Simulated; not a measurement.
A series in volume per atom on ZrPt3

All results are calculated. Periodic Kohn-Sham DFT of a crystal at fixed atoms; pressure and stress are positive in compression; the energy is the free energy less that of spherical unpolarised free atoms; site moments are those in the method's own spheres, positive along +z.

Cell of the first row (space group Pm-3m, No. 221):
```
CELL_PARAMETERS angstrom
3.90850 0.00000 0.00000
0.00000 3.90850 0.00000
0.00000 0.00000 3.90850
ATOMIC_POSITIONS crystal
Zr 0.00000 0.00000 0.00000
Pt 0.00000 0.50000 0.50000
Pt 0.50000 0.00000 0.50000
Pt 0.50000 0.50000 0.00000
```

Settings of every row: method frozen-core PAW; functional LDA; relativity scalar; k mesh 9x9x9; filling fermi-dirac; smearing width 0.08 eV; wave cutoff 420 eV; paw set soft_2.

Atom start moment: 0 on all atoms.

Limits: PAW files made with PBE; no spin-orbit coupling on heavy atoms.

| row | volume per atom (Å³) | pressure (GPa) |
| --- | --- | --- |
| 1 | 14.927 | 14.308 |
| 2 | 15.245 | 7.626 |
| 3 | 15.563 | 1.695 |
| 4 | 15.721 | -1.016 |
| 5 | 15.88 | -3.568 |
| 6 | 16.039 | -5.972 |
| 7 | 16.198 | -8.235 |
| 8 | 16.516 | ? |
| 9 | 16.833 | -16.032 |

Question: what pressure should row 8 give?

Worked fit of pressure. Take u = (V_r/V)^(2/3) − 1 with V_r = 15.8 Å³ an atom, which is twice the finite (Eulerian) strain; such expansions in the strain, on which the Birch-Murnaghan equation of state is built, carry the rest volume and the bulk modulus. The shown rows have u = 0.03862, 0.02413, 0.01013, 0.00335, -0.00336, -0.00996, -0.01645, -0.04134. Least squares give pressure = −2.2984 + 381.009 × u + 1226.36 × u² + 1103 × u³ GPa; a parabola predicts inner rows, each left out in turn, worse (root mean square 0.018 against 0.007 GPa). The rows lie off it by -0.001, 0.001, 0.007, -0.008, -0.003, 0.001, 0.004, -0.001 (root mean square 0.0042 GPa). The pressure vanishes at u = 0.0059, or V = 15.66 Å³ an atom, and there the bulk modulus at fixed shape and fractions is B = −V dP/dV = (2/3)(1 + u) dP/du = 265 GPa. The withheld row has u = -0.02911, so the fit gives −2.2984 + 381.009 × (-0.02911) + 1226.36 × (-0.02911)² + 1103 × (-0.02911)³ = -12.378 GPa.

The calculation gave -12.371 GPa. The fit lies 0.007 GPa (0.023 % of the column's range) below it; its largest miss of a shown row is 0.008 GPa.

Timing: 9 timed runs behind this (inputs of 4 atoms) took 4.7 to 29 s of wall time each (median 6.4 s), on one thread of Arm Neoverse V1 or Intel Xeon Platinum 8488C (Sapphire Rapids). Launch command: `dft run input.yaml --threads 1 --pin off --max-ram 4096MiB --backend cpu --events-out ev --progress --plain --runs-dir out`. The hosts were shared with other jobs. The program was a development build.
